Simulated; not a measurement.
Runs of the program on NiPt. The structure is trigonal, space group R-3m (No. 166). Conventional cell: a = 2.707 Å, b = 2.707 Å, c = 12.689 Å, α = 90.00°, β = 90.00°, γ = 120.00°. Pt (site symmetry -3m) has 6 Ni at 2.63 Å and 6 Pt at 2.71 Å as nearest neighbours. Ni (site symmetry -3m) has 6 Pt at 2.63 Å and 6 Ni at 2.71 Å as nearest neighbours. The cell comes from a database or a generator and needn't be the stable form of this composition.

| task | level | cutoff (eV) | basis error allowed | pressure (GPa) | moment (μB) | V0 of scaled cells (Å³/atom) | B0 (GPa) |
| --- | --- | --- | --- | --- | --- | --- | --- |
| band structure | LDA | 289 | 0.001 eV/atom | -13.3 | (b) | - | - |
| equation of state | PBEsol | - | 0.0005 eV/atom | - | - | 13.01 | 253 |
| band structure | r2SCAN | 289 | 0.001 eV/atom | -0.3 | 1.12 | - | - |
| equation of state | LDA | - | 0.001 eV/atom | - | - | 12.69 | 273 |
| single point | PBEsol | 289 | 0.001 eV/atom | (a) | (c) | - | - |
| equation of state | r2SCAN | - | 0.001 eV/atom | - | - | 13.41 | 226 |

Alike in all rows: potentials or basis all-electron LAPW, scalar-relativistic; spin collinear, ferromagnetic start; cell as given; k mesh 11 × 11 × 11; smearing fermi-dirac 0.05 eV.

**Question.** Estimate the missing entries.

**Answer.** (a) -7.2; (b) 1.00; (c) 1.03.

Caveats: the cell was scaled at fixed shape and fractional positions, which overstates the stiffness of a crystal with free parameters, most of all of layers and chains (some runs).

Not every run made on this cell is shown here.

Wall times with 2 atoms in the input: PBEsol single point, 34 s; LDA band structure, 90 s; r2SCAN band structure, 2.5 min; PBEsol equation of state, 4.8 min; LDA equation of state, 6.6 min; r2SCAN equation of state, 11 min. They ran on 2 threads of various AMD EPYC, Arm Neoverse and Intel Xeon processors. Each time covers all that its run computed. The hosts were shared with other jobs. The program was a development build.
